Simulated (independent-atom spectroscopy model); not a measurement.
# KNaS: calculated X-ray and electron spectroscopy data

Density 2.097 g/cm³ (from a DFT-relaxed cell); formula mass 94.2 g/mol; mass fractions K 41.5 %, Na 24.4 %, S 34.1 %.

**Electron-excited X-ray lines.** Calculated thin-foil intensities (RBEB ionisation, xraylib yields and rates) for an ideal detector. Only a fixed set of main lines is modelled (Kα, Kβ; from Sc Lℓ, Lη, Lα, Lβ1-4,6,15, Lγ1-3; from Gd Mα and Mβ, which are rough), and Siegbahn partners within 80 eV are merged at their weighted mean. Lines under 0.5 % are left out.

Conditions: 300 keV beam, spectrum up to 10 keV.

```
energy (keV)  assignment  relative intensity
       1.041    Na Kα1,2                69.6
       2.307     S Kα1,2                92.9
       2.464     S Kβ1,3                 5.7
       3.313     K Kα1,2               100.0
       3.590     K Kβ1,3                11.6
```

**X-ray optical constants.** With n = 1 − δ + iβ, δ and β are computed by summing Henke factors over the formula unit; they are rough near edges. The attenuation length counts photoabsorption alone, and no critical angle is given where β exceeds 0.3 δ.

```tsv
hν (eV)	δ	β	attenuation length (μm)	critical angle (°)
91.84	1.842e-02	1.172e-02	0.0917	–
676.8	8.648e-04	2.225e-04	0.655	2.38
1486.7	1.843e-04	2.423e-05	2.74	1.10
2293.2	7.487e-05	4.938e-06	8.71	0.701
2730	5.364e-05	6.548e-06	5.52	0.593
6930.3	9.033e-06	4.495e-07	31.7	0.244
7580	7.549e-06	3.201e-07	40.7	0.223
7950	6.860e-06	2.660e-07	46.7	0.212
9060	5.272e-06	1.602e-07	68.0	0.186
12398.4	2.802e-06	4.820e-08	165	0.136
22162.9	8.706e-07	4.847e-09	918	0.0756
```

The total electron density is 0.617 per Å³.

**Photoelectron survey.** Simulated without chemical shifts from Dirac-Slater cross sections, dipole angular factors and TPP-2M paths; analyser transmission is flat. The TPP-2M gap parameter is set to 0, which shortens the paths if the solid is an insulator. Listed are full shells bound by more than 14 eV, with kinetic energy above 150 eV and area above 1 % of the strongest (a doublet is listed only if both partners pass the cuts on binding and kinetic energy, and then whole if its stronger partner passes 1 %); Auger lines and the 2s levels of N, O and F are left out, and shallow levels are bands in real solids.

Conditions: photon energy 1486.7 eV, 90° between source and analyser.

| binding energy (eV) | assignment | relative intensity |
| --- | --- | --- |
| 18.3 | K 3p | 9.6 |
| 30.5 | Na 2p | 4.6 |
| 34.8 | K 3s | 8.6 |
| 63.5 | Na 2s | 12.5 |
| 162.5 | S 2p3/2 | 26.4 |
| 163.6 | S 2p1/2 | 13.5 |
| 230.9 | S 2s | 38.6 |
| 294.6 | K 2p3/2 | 59.3 |
| 297.3 | K 2p1/2 | 30.4 |
| 378.6 | K 2s | 56.2 |
| 1070.8 | Na 1s | 100.0 |

**Core-loss edges.** Simulated for a thin specimen: atoms × partial cross section (first Born approximation, Dirac-Hartree-Slater continuum), single scattering, no white lines or giant resonances. Listed are K, p, d and f edges from 35 to 3200 eV; where a pair is split by more than 0.35 of the window only the lower edge is given, and overlap of windows is ignored.

Conditions: 80 keV beam, collection semi-angle 20 mrad, window 100 eV.

```tsv
edge (eV)	assignment	relative intensity	cross section (b)
162	S L2,3	100.0	75900
295	K L2,3	41.0	31100
1071	Na K	0.53	400
2472	S K	0.041	31.1
```
